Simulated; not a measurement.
# Si2Ni (Fm-3m): a series of runs

Aim: see how the results for Si2Ni move with the level of theory and the settings. Levels: revPBE+U, revPBE+D3(BJ)+U, PBEsol+U. Tasks: electric field gradients, optical spectrum, single point.

Everything below comes from runs of the program. Logs are shortened: lines on timing, memory, paths and dates and some standing lists are left out, and cuts for length are marked.

**1. The crystal as given**

The structure is cubic, space group Fm-3m (No. 225). Conventional cell: a = 5.406 Å, b = 5.406 Å, c = 5.406 Å, α = 90.00°, β = 90.00°, γ = 90.00°. Around Ni (site symmetry m-3m) lie 8 Si at 2.34 Å. Si (site symmetry -43m) is surrounded by 4 Ni at 2.34 Å.

**2. Electric field gradients, revPBE+U, collinear spin, ferromagnetic start**

File input.yaml:

```yaml
crystal:
  lattice: { a: 5.406, b: 5.406, c: 5.406, alpha: 90.0, beta: 90.0, gamma: 90.0 }
  space_group: 225
  reduce_to_primitive: true
  atoms:
    - { symbol: Ni, wyckoff: "4a", position: [0.0, 0.0, 0.0], spin: 1.0 }
    - { symbol: Si, wyckoff: "8c", position: [0.25, 0.25, 0.75] }
hamiltonian:
  xc: revpbe
  pseudopotentials: { kind: paw }
  hubbard:
    sites: [{ species: Ni, l: d, u_eff: 3.0 }]
    projectors: atomic
    double_counting: fll
magnetization:
  spin_polarized: true
kpoints:
  mp_grid: { grid: [9, 9, 9] }
scf:
  occupations: { method: fermi_dirac, width: 0.025 }
output:
  forces: true
  stress: true
  eigenvalues: true
  efg: {}
  write_density: true
  write_potential: true
  elf: true
  volumetric_format: npy
```

Potentials or basis: built-in PAW.

Command:

```bash
$ dft run input.yaml --threads 2 --pin off --max-ram 5120MiB --backend cpu --events-out ev --progress --plain --runs-dir out
```

The log of the run:

```text
Warning: RAYON_NUM_THREADS=2 ignored (pool sized by the plan → 2); use --threads N
crystal.space_group: 225 is read as Fm-3m: the typed cell holds Ni4Si8 (Ni 4a, Si 8c). Least distances (Å): Ni–Ni 3.823, Ni–Si 2.341, Si–Si 2.703
crystal.space_group generates its sites in this order, which a site index counts, at these fractional coordinates of the primitive cell where crystal.reduce_to_primitive is true, and else of the cell that is read (crystal.supercell repeats the list replica by replica, and crystal.defects acts on that): 0: Ni [0.000000, 0.000000, 0.000000]; 1: Si [0.750000, 0.750000, 0.750000]; 2: Si [0.250000, 0.250000, 0.250000];
Engine: dft, x86_64-unknown-linux-gnu
Pseudopotentials: kind: paw
Pseudopotential: Ni, paw, valence charge 18, recommended cutoff 420 eV (normal), Ni.paw
Pseudopotential: Si, paw, valence charge 4, recommended cutoff 420 eV (normal), Si.paw
Functional definition: revPBE
  parameter kappa = 1.245
  parameter beta = 0.06672455060314922
  exchange = pbe_x(kappa = kappa, mu = beta*pi^2/3)
  correlation = pbe_c(beta = beta)
Crystal: 3 atoms, lattice volume = 39.497 Å³
Basis set: ecut = 420 eV, 749 PW (Γ), exchange–correlation on 54×54×54 points (8 copies of the dense FFT grid, shifted against one another)
Bands: 18, of which v1, the nominal top of the filled ones, is band 13 counted from 1 (12 counted from 0)
Symmetry: 48 space group operations
Space group: Fm-3m (ITA 225), of the structure as read, at distance tolerance 3.4e-5 Å
Magnetic group: BNS 225.116 (UNI 1618), of the structure as read, at distance tolerance 3.4e-5 Å
k-points: 35 of 729
Non-local potential: Ni, projectors of the file, l = 0: 3, l = 1: 2, l = 2: 3, l = 3: 1
Non-local potential: Si, projectors of the file, l = 0: 2, l = 1: 2, l = 2: 2
PAW form: soft (Blöchl's): semilocal exchange-correlation on the pseudo side does not see the compensation charge
PAW frozen core: Ni, regenerated for the run's functional, and the local potential with it (the file was generated under x = pbe(κ = 0.804, μ = 0.2195149727645171), c = pbe(β = 0.06672455060314922))
PAW frozen core: Si, regenerated for the run's functional, and the local potential with it (the file was generated under x = pbe(κ = 0.804, μ = 0.2195149727645171), c = pbe(β = 0.06672455060314922))
PAW one-centre angular grid: Ni, 590 points (default); XC on 64 Gauss nodes
PAW one-centre angular grid: Si, 110 points (default); XC on 64 Gauss nodes
Initial density: superposition of atomic densities (chi_scale 0.1, normalization cell)
Starting moments: Σ|m| = 1 μB on 1 of 3 sites
Initial wavefunctions: pseudopotential atomic-orbital guess
Functional: x = revpbe(κ = 1.245, μ = 0.2195149727645171), c = pbe(β = 0.06672455060314922)
SCF iter   1: F=—  HF=-7119.872836 eV  |F-HF|=—  |Δ(HF+E_count)|=         —  Δρ=1.13e-1 (↑2.27e-2 ↓1.13e-1)  dr2=6.24e0  dr2_m=1.06e0  M=0.161 μB ∫|m|=0.263 μB  β_m=0.30  ethr=3.10e-3  ⟨swp⟩=6.2  Hψ=6221  notcnv=0
preconditioner: auto → none  [insulator: Δε(μ)=0.098 eV  Ē_g=10.017 eV  σ=0.025 eV  W_gap=0.75  n_scr=14 (ndim 8)  ℏωp=25.1 eV  f_vac=0.000  D(μ)=0.36/eV (n_scr^D=0)  ε∞_Penn≈7.3]
SCF iter   2: F=—  HF=-7120.116681 eV  |F-HF|=—  |Δ(HF+E_count)|=   2.44e-1  Δρ=1.25e-1 (↑1.25e-1 ↓6.75e-2)  dr2=8.96e0  dr2_m=3.47e-1  M=0.139 μB ∫|m|=0.445 μB  β_m=0.30  ethr=3.10e-3  ⟨swp⟩=3.3  Hψ=3342  notcnv=0  defer=50
preconditioner: auto → Kerker (q_TF=auto, 2.545 Å⁻¹)  [metal: Δε(μ)=0.024 eV  Ē_g=8.940 eV  σ=0.025 eV  W_gap=0.23  n_scr=14 (ndim 8)  ℏωp=25.1 eV  f_vac=0.000  D(μ)=0.56/eV (n_scr^D=0)]
spin=Collinear: Kerker preconditioning applied to the charge; magnetization (m = ρ↑ − ρ↓) channel mixes plain (no charge-response kernel on spin).
SCF iter   3: F=—  HF=-7119.284159 eV  |F-HF|=—  |Δ(HF+E_count)|=   8.33e-1  Δρ=4.95e-2 (↑2.00e-2 ↓4.95e-2)  dr2=1.04e0  dr2_m=3.38e-1  M=0.143 μB ∫|m|=0.246 μB  β_m=0.30  ethr=3.10e-3  ⟨swp⟩=2.5  Hψ=3023  notcnv=0  defer=41
SCF iter   4: F=—  HF=-7119.217057 eV  |F-HF|=—  |Δ(HF+E_count)|=   6.71e-2  Δρ=4.16e-2 (↑4.16e-2 ↓6.25e-3)  dr2=6.95e-1  dr2_m=1.32e-1  M=0.175 μB ∫|m|=0.270 μB  β_m=0.30  ethr=3.10e-3  ⟨swp⟩=2.4  Hψ=2427  notcnv=0  defer=48
SCF iter   5: F=—  HF=-7119.169083 eV  |F-HF|=—  |Δ(HF+E_count)|=   4.80e-2  Δρ=1.92e-2 (↑1.92e-2 ↓1.82e-2)  dr2=1.31e-2  dr2_m=1.24e-1  M=0.115 μB ∫|m|=0.213 μB  β_m=0.30  ethr=2.67e-3  ⟨swp⟩=2.0  Hψ=1845  notcnv=0  defer=45
SCF iter   6: F=—  HF=-7119.193968 eV  |F-HF|=—  |Δ(HF+E_count)|=   2.49e-2  Δρ=1.81e-2 (↑1.81e-2 ↓1.40e-2)  dr2=4.80e-3  dr2_m=9.29e-2  M=0.087 μB ∫|m|=0.174 μB  β_m=0.30  ethr=5.02e-5  ⟨swp⟩=2.6  Hψ=2792  notcnv=0  defer=43
SCF iter   7: F=—  HF=-7119.207548 eV  |F-HF|=—  |Δ(HF+E_count)|=   1.36e-2  Δρ=1.57e-2 (↑1.15e-2 ↓1.57e-2)  dr2=6.95e-3  dr2_m=6.65e-2  M=0.068 μB ∫|m|=0.143 μB  β_m=0.30  ethr=1.84e-5  ⟨swp⟩=2.5  Hψ=2192  notcnv=0  defer=43
SCF iter   8: F=—  HF=-7119.215764 eV  |F-HF|=—  |Δ(HF+E_count)|=   8.22e-3  Δρ=1.23e-2 (↑1.23e-2 ↓1.03e-2)  dr2=1.04e-3  dr2_m=4.62e-2  M=0.052 μB ∫|m|=0.119 μB  β_m=0.30  ethr=1.84e-5  ⟨swp⟩=2.0  Hψ=2123  notcnv=0  defer=43
SCF iter   9: F=—  HF=-7119.220947 eV  |F-HF|=—  |Δ(HF+E_count)|=   5.18e-3  Δρ=9.91e-3 (↑9.91e-3 ↓9.12e-3)  dr2=1.63e-4  dr2_m=3.28e-2  M=0.038 μB ∫|m|=0.098 μB  β_m=0.30  ethr=3.99e-6  ⟨swp⟩=1.5  Hψ=1492  notcnv=0  defer=43
SCF iter  10: F=—  HF=-7119.224360 eV  |F-HF|=—  |Δ(HF+E_count)|=   3.41e-3  Δρ=8.41e-3 (↑8.41e-3 ↓7.50e-3)  dr2=2.54e-4  dr2_m=2.29e-2  M=0.027 μB ∫|m|=0.080 μB  β_m=0.30  ethr=6.29e-7  ⟨swp⟩=2.0  Hψ=1942  notcnv=0  defer=43
Mixer restart at iter 10: flushing history
spin-set hold released at iteration 10 (site moments contracting): the magnetisation degrees of freedom join the quasi-Newton model from the next iteration; the mixer history was flushed
SCF iter  11: F=—  HF=-7119.226544 eV  |F-HF|=—  |Δ(HF+E_count)|=   2.18e-3  Δρ=6.86e-3 (↑6.32e-3 ↓6.86e-3)  dr2=6.55e-5  dr2_m=1.57e-2  M=0.020 μB ∫|m|=0.066 μB  β_m=0.52  ethr=6.29e-7  ⟨swp⟩=1.5  Hψ=1753  notcnv=0  defer=42
SCF iter  12: F=—  HF=-7119.233645 eV  |F-HF|=—  |Δ(HF+E_count)|=   7.10e-3  Δρ=6.65e-3 (↑6.65e-3 ↓3.14e-3)  dr2=2.36e-2  dr2_m=1.13e-3  M=0.004 μB ∫|m|=0.020 μB  β_m=0.44  ethr=2.52e-7  ⟨swp⟩=3.9  Hψ=3419  notcnv=0  defer=42
SCF iter  13: F=—  HF=-7119.230576 eV  |F-HF|=—  |Δ(HF+E_count)|=   3.07e-3  Δρ=4.02e-4 (↑4.02e-4 ↓3.22e-4)  dr2=9.80e-6  dr2_m=4.65e-5  M=-0.002 μB ∫|m|=0.003 μB  β_m=0.64  ethr=2.52e-7  ⟨swp⟩=3.3  Hψ=3183  notcnv=0  defer=45
SCF iter  14: F=—  HF=-7119.230668 eV  |F-HF|=—  |Δ(HF+E_count)|=   9.19e-5  Δρ=1.39e-4 (↑1.39e-4 ↓1.08e-4)  dr2=2.68e-7  dr2_m=5.47e-6  M=-0.000 μB ∫|m|=0.003 μB  β_m=0.82  ethr=3.77e-8  ⟨swp⟩=2.4  Hψ=2197  notcnv=0  defer=43
SCF iter  15: F=—  HF=-7119.230683 eV  |F-HF|=—  |Δ(HF+E_count)|=   1.56e-5  Δρ=1.01e-4 (↑1.01e-4 ↓7.82e-5)  dr2=8.11e-6  dr2_m=1.36e-7  M=-0.000 μB ∫|m|=0.001 μB  β_m=0.90  ethr=3.85e-10  ⟨swp⟩=12.8  Hψ=10758  notcnv=0
iter 16 did not close the SCF: its close was put off for a magnetic moment that had not settled (scf_convergence_deferred on its scf_iter line)
SCF iter  16: F=-7119.230683 eV  HF=-7119.230683 eV  |F-HF|=4.31e-9  |Δ(HF+E_count)|=   6.39e-7  Δρ=1.02e-5 (↑2.41e-6 ↓1.02e-5)  dr2=3.02e-8  dr2_m=8.83e-9  M=0.000 μB ∫|m|=0.000 μB  β_m=0.95  ethr=3.85e-10  ⟨swp⟩=7.0  Hψ=8503  notcnv=0
iter 17 did not close the SCF: its close was put off for a magnetic moment that had not settled (scf_convergence_deferred on its scf_iter line)
SCF iter  17: F=-7119.230683 eV  HF=-7119.230683 eV  |F-HF|=2.26e-9  |Δ(HF+E_count)|=   1.07e-8  Δρ=2.24e-6 (↑1.86e-6 ↓2.24e-6)  dr2=3.35e-9  dr2_m=2.97e-10  M=0.000 μB ∫|m|=0.000 μB  β_m=0.98  ethr=1.16e-10  ⟨swp⟩=5.3  Hψ=6758  notcnv=0
SCF iter  18: F=-7119.230683 eV  HF=-7119.230683 eV  |F-HF|=1.18e-11  |Δ(HF+E_count)|=  8.12e-10  Δρ=2.61e-7 (↑2.61e-7 ↓8.03e-8)  dr2=2.24e-11  dr2_m=7.40e-12  M=0.000 μB ∫|m|=0.000 μB  ethr=1.29e-11  ⟨swp⟩=4.9  Hψ=6336  notcnv=0
SCF 1 converged in 18 iterations: F = -7119.230683 eV  dr2 = 2.24e-11
WARN: the starting moments were not kept: the SCF closed with an absolute magnetisation of 3.3e-6 μB, where they sum to 1 μB in size (1 site). That is at most 0.1 of that sum. Measured as dr2_m measures the in/out step, that magnetisation stands 4.2e-12 eV from none, at or under the dr2_threshold of 1.0e-7 eV: it is no larger than a step whose dr2_m would equal this threshold. The system may hold no moment; this SCF shows only that its start led to no more than that. To try another start: raise the starting moments (crystal.atoms[].spin, magnetization.per_species, magnetization.initial_magnetization, or on a non-collinear deck that types none of these the spinor_matrix: blocks that start its atoms; where the total moment is fixed, keep their sum and leave initial_magnetization as it is; typed ones take the place of any that the run laid by itself, positive ones on a crystal's lanthanoids without a Hubbard term where scf.initial_density.shell_occupations: [] is typed) or, if the notice of its spin-set hold's release reads "site moments contracting" or "site moments show no strong build", lengthen the hold (scf.mixing.spin_hold: { on: { confirm: 4 } }). Each may lead to a state that holds a moment. A second SCF, from the converged charge density, with the starting moments and any scf.initial_density.shell_occupations laid on it anew, would have followed, and was not run: the deck does not ask for one (magnetization.retry_lost_moments is false, the default). To let it run, set magnetization.retry_lost_moments: true and run the deck again, where that key's refused combinations let it; where memory then withholds it, that run's warning says so.
SCF converged after 18 iterations
Magnetization: 0.0000 μB (13.0000 up, 13.0000 down)
Absolute magnetization: 0.0000 μB (∫|ρ↑−ρ↓|, with the PAW one-centre terms)
Spin contamination: 0.0000 ħ² per cell (⟨S²⟩ above its minimum at these occupations)
Per-site moments (μB) at R_I (Å): [(6.499277308825035e-7, 0.9656074999021016), (-4.339986732946043e-8, 0.9656074999021016), (-4.339986747146889e-8, 0.9656074999021016)]
Free energy (F): -7119.230683 eV
Harris-Foulkes:  -7119.230683 eV  (|F-HF|=1.18e-11)
Internal energy: -7119.229356 eV  (E = F + TS)
E sigma→0 (E₀):  -7119.230019 eV
Entropy (-TS):   -0.001327 eV (-0.442 meV/atom)
Fermi energy:    13.359900 eV
--- Per-component energies (eV) ---
  E_band       = -343.535997
  E_kinetic    = 371.633240
  E_local      = -4920.401272  (includes V_loc(G=0)·N_el)
  E_nonlocal   = 682.475974
  E_hartree    = 2135.483203
  E_xc         = -199.246383
  E_vxc        = -208.107003  (∫ρ·V_xc dr)
  E_hubbard    = 1.047131  (on-site DFT+U / exact-exchange correction)
  E_vhub       = -11.762880  (the Hubbard potential's part of the band-sum identity)
  E_paw        = -2662.303499  (= ΣΔE_a)
  E_vpaw       = -528.341251  (= ΣTr[D̂ρ^β])
  E_aug_tail   = 0.000518  (compensation charges beyond the density's cutoff)
  E_ewald      = -2527.848854
  E_core_change = -0.069413  (= ΣΔE_core)
  E_smearing   = -0.001327  (= −TS)
  E_closure    = 0.000000  (closes the sum)
  Σ components = -7119.230683   (vs F -7119.230683, Δ=0.00e0)
--- Forces (eV/Å), atoms counted from 1 ---
  atom   1  Ni     0.00000000    -0.00000000    -0.00000000
  atom   2  Si    -0.00000000    -0.00000000     0.00000000
  atom   3  Si     0.00000000     0.00000000    -0.00000000
  max |Σ_I F_I| component: 6.48e-17 eV/Å
--- Stress (GPa, compression-positive) ---
        4.952798       0.000000      -0.000000
        0.000000       4.952798       0.000000
       -0.000000       0.000000       4.952798
  P = ⅓ Tr σ = 4.9528 GPa (49.528 kbar)
--- PAW observables at the nuclei: V_zz in 10²¹ V/m², potentials from the cell's mean, atoms counted from 1 ---
  atom   1  Ni V_zz =    -0.000000   η = 0.0000   by run symmetry: forbidden
            electrostatic potential = -3571.879453 V   contact ρ = 130469.765459 e/Å³   contact ρ_s (e/Å³): all electrons -0.000013, valence -0.000009
  atom   2  Si V_zz =    +0.000000   η = 0.0000   by run symmetry: forbidden
            electrostatic potential = -1363.652631 V   contact ρ = 12820.858229 e/Å³   contact ρ_s (e/Å³): all electrons +0.000002, valence +0.000002
  atom   3  Si V_zz =    +0.000000   η = 0.0000   by run symmetry: forbidden
            electrostatic potential = -1363.652631 V   contact ρ = 12820.858229 e/Å³   contact ρ_s (e/Å³): all electrons +0.000002, valence +0.000002
--- Band table (eV; the first three rows and the last of 70) ---
  k-point 0 ↑: bands = ["-90.6245", "-50.9872", "-50.9872", "-50.9872", "-0.5288", "7.5356", "7.5356", "7.5356", "9.0903", "9.0903", "13.0636", "15.0756", "15.0756", "15.0756", "15.6601", "15.6601", "15.6601", "18.0355"]
  k-point 1 ↑: bands = ["-90.6245", "-50.9873", "-50.9872", "-50.9872", "-0.3460", "7.2189", "7.5985", "7.5985", "9.0592", "9.0592", "12.6034", "13.9738", "14.3329", "14.3329", "16.3441", "16.3441", "17.3169", "17.5446"]
  k-point 2 ↑: bands = ["-90.6246", "-50.9876", "-50.9872", "-50.9872", "0.1938", "6.3607", "7.7478", "7.7478", "9.0242", "9.0242", "11.0183", "13.4261", "13.4261", "14.3197", "15.9879", "15.9879", "16.9880", "18.4192"]
  k-point 34 ↓: bands = ["-90.6246", "-50.9879", "-50.9878", "-50.9875", "3.7602", "4.4794", "6.3643", "6.5831", "8.9389", "9.1007", "9.4008", "9.5701", "10.5457", "15.0768", "15.9057", "17.7314", "19.4020", "21.3363"]
Occupation matrices written to <dir>
```

It took 3.8 s on 2 threads of Intel Xeon 6975P-C (Granite Rapids), shared host; peak memory 0.45 GiB.

What came out:

* Free energy: -7119.2307 eV
* Pressure: 5.0 GPa
* Band gap on the k mesh: none (metal or under the smearing width)
* Net moment: 0.00 μB per cell
* Absolute moment: 0.00 μB per cell

Eigenvalues of the final occupation matrices:
```
  site  spin  trace               eigenvalues
site 1     1   4.62  0.90 0.90 0.90 0.95 0.95
site 1     2   4.62  0.90 0.90 0.90 0.95 0.95
```

Caveat: the magnetic or orbital state may not be the lowest; the PAW data sets come from PBE, with cores solved anew for the run's functional, which leaves a small shift of forces and pressure; the U is typed as a test and isn't derived for this compound; the starting moments weren't kept. The state reached can hang on the start; a lower one may exist.

**3. Electric field gradients, revPBE+U, collinear spin, ferromagnetic start**

File input.yaml:

```yaml
crystal:
  lattice:
    - [0.0, 2.703, 2.703]
    - [2.703, 0.0, 2.703]
    - [2.703, 2.703, 0.0]
  atoms:
    - { symbol: Ni, position: [0.0, 0.0, 0.0], spin: 1.0 }
    - { symbol: Si, position: [0.75, 0.75, 0.75] }
    - { symbol: Si, position: [0.25, 0.25, 0.25] }
hamiltonian:
  xc: revpbe
  pseudopotentials: { kind: paw }
  hubbard:
    sites: [{ species: Ni, l: d, u_eff: 3.0 }]
    projectors: atomic
    double_counting: fll
magnetization:
  spin_polarized: true
kpoints:
  mp_grid: { grid: [9, 9, 9] }
scf:
  occupations: { method: fermi_dirac, width: 0.025 }
output:
  forces: true
  stress: true
  eigenvalues: true
  efg: {}
```

Potentials or basis: built-in PAW.

Command:

```bash
$ dft run input.yaml --threads 2 --pin off --max-ram 5120MiB --backend cpu --events-out ev --progress --plain --runs-dir out
```

The log of the run:

```text
Warning: RAYON_NUM_THREADS=2 ignored (pool sized by the plan → 2); use --threads N
Engine: dft, x86_64-unknown-linux-gnu
Pseudopotentials: kind: paw
Pseudopotential: Ni, paw, valence charge 18, recommended cutoff 420 eV (normal), Ni.paw
Pseudopotential: Si, paw, valence charge 4, recommended cutoff 420 eV (normal), Si.paw
Functional definition: revPBE
  parameter kappa = 1.245
  parameter beta = 0.06672455060314922
  exchange = pbe_x(kappa = kappa, mu = beta*pi^2/3)
  correlation = pbe_c(beta = beta)
Crystal: 3 atoms, lattice volume = 39.497 Å³
[... 78 lines left out ...]
  max |Σ_I F_I| component: 1.11e-16 eV/Å
--- Stress (GPa, compression-positive) ---
        4.952790       0.000000      -0.000000
        0.000000       4.952790       0.000000
       -0.000000      -0.000000       4.952790
  P = ⅓ Tr σ = 4.9528 GPa (49.528 kbar)
--- PAW observables at the nuclei: V_zz in 10²¹ V/m², potentials from the cell's mean, atoms counted from 1 ---
  atom   1  Ni V_zz =    -0.000000   η = 0.0000   by run symmetry: forbidden
            electrostatic potential = -3571.879450 V   contact ρ = 130469.765472 e/Å³   contact ρ_s (e/Å³): all electrons -0.000011, valence -0.000008
  atom   2  Si V_zz =    +0.000000   η = 0.0000   by run symmetry: forbidden
            electrostatic potential = -1363.652631 V   contact ρ = 12820.858229 e/Å³   contact ρ_s (e/Å³): all electrons +0.000002, valence +0.000002
  atom   3  Si V_zz =    -0.000000   η = 0.0000   by run symmetry: forbidden
            electrostatic potential = -1363.652631 V   contact ρ = 12820.858229 e/Å³   contact ρ_s (e/Å³): all electrons +0.000002, valence +0.000002
--- Band table (eV; the first three rows and the last of 70) ---
  k-point 0 ↑: bands = ["-90.6245", "-50.9872", "-50.9872", "-50.9872", "-0.5288", "7.5356", "7.5356", "7.5356", "9.0903", "9.0903", "13.0636", "15.0756", "15.0756", "15.0756", "15.6601", "15.6601", "15.6601", "18.0355"]
  k-point 1 ↑: bands = ["-90.6245", "-50.9873", "-50.9872", "-50.9872", "-0.3460", "7.2189", "7.5985", "7.5985", "9.0592", "9.0592", "12.6034", "13.9738", "14.3329", "14.3329", "16.3441", "16.3441", "17.3169", "17.5446"]
  k-point 2 ↑: bands = ["-90.6246", "-50.9876", "-50.9872", "-50.9872", "0.1938", "6.3607", "7.7478", "7.7478", "9.0242", "9.0242", "11.0183", "13.4261", "13.4261", "14.3197", "15.9879", "15.9879", "16.9880", "18.4192"]
  k-point 34 ↓: bands = ["-90.6246", "-50.9879", "-50.9878", "-50.9875", "3.7602", "4.4794", "6.3643", "6.5831", "8.9389", "9.1007", "9.4008", "9.5701", "10.5457", "15.0768", "15.9057", "17.7314", "19.4020", "21.3363"]
Occupation matrices written to <dir>
```

It took 3.3 s on 2 threads of Intel Xeon 6975P-C (Granite Rapids), shared host; peak memory 0.47 GiB.

Results:

* Free energy: -7119.2307 eV
* Pressure: 5.0 GPa
* Band gap on the k mesh: none (metal or under the smearing width)
* Net moment: 0.00 μB per cell
* Absolute moment: 0.00 μB per cell

Levels at points of the mesh, in eV from the Fermi level:
Spin up:
```
           k point  band 9  band 10  band 11  band 12  band 13  band 14  band 15  band 16  band 17  band 18
(0.00, 0.00, 0.00)   -4.27    -4.27    -0.30     1.72     1.72     1.72     2.30     2.30     2.30     4.68
```
Spin down:
```csv
k point,band 11,band 12,band 13,band 14,band 15,band 16
"(0.00, 0.00, 0.00)",-0.30,1.72,1.72,1.72,2.30,2.30
```

Eigenvalues of the final occupation matrices:
| site | spin | trace | eigenvalues |
| --- | --- | --- | --- |
| site 1 | 1 | 4.62 | 0.90 0.90 0.90 0.95 0.95 |
| site 1 | 2 | 4.62 | 0.90 0.90 0.90 0.95 0.95 |

Caveat: the magnetic or orbital state may not be the lowest; the PAW data sets come from PBE, with cores solved anew for the run's functional, which leaves a small shift of forces and pressure; the U is typed as a test and isn't derived for this compound; the starting moments weren't kept. The state reached can hang on the start; a lower one may exist.

(Continued in part 2 of 2.)
